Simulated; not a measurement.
# Cs3O: one candidate structure, part 2 of 2

Where does Cs3O go from the start given, structure reported for this formula (P6_3/mcm, No. 193)?

DFT PBE, scalar-relativistic, plane waves, PAW.

### 4 Results

This closing sums up all parts; the change of volume counts from the start in part 1.

The COD entry's cell or inner coordinates are ideal or old and differ from later refinements, so a difference from it is no clean test against experiment.

What follows sums up all 2 parts. Changes of volume or cell count from the first structure of part 1.

Formation energies count from the elements, computed with the same settings in runs not shown here.

| quantity | value |
| --- | --- |
| cell | a = 8.893 Å, b = 8.893 Å, c = 7.500 Å, α = 90.00°, β = 90.00°, γ = 120.00° |
| space group | P6_3/mcm (No. 193) |
| volume | 64.21 Å³/atom |
| gap on the mesh | none (metal) |
| formation energy from the elements | -0.784 eV/atom |

What this shows: The space group stayed P6_3/mcm, and from the first guess the volume went from 62.75 to 64.21 Å³/atom. With -0.78 eV/atom it lies under the elements, which doesn't yet make it stable against other compounds of them. Spin polarisation is off in the runs that give these values; a magnetic solution could lie lower.

Wall times with 8 atoms in the input: PBE single point, 13 s; PBE cell relaxation, 4.1 min. They ran on one thread of Arm Neoverse V2. Launch command: `dft run input.yaml --threads 1 --pin off --max-ram 2560MiB --backend cpu --events-out ev --progress --plain --runs-dir out`. The times give a sense of scale, and aren't a controlled comparison. The hosts were shared, and the program was a development build.
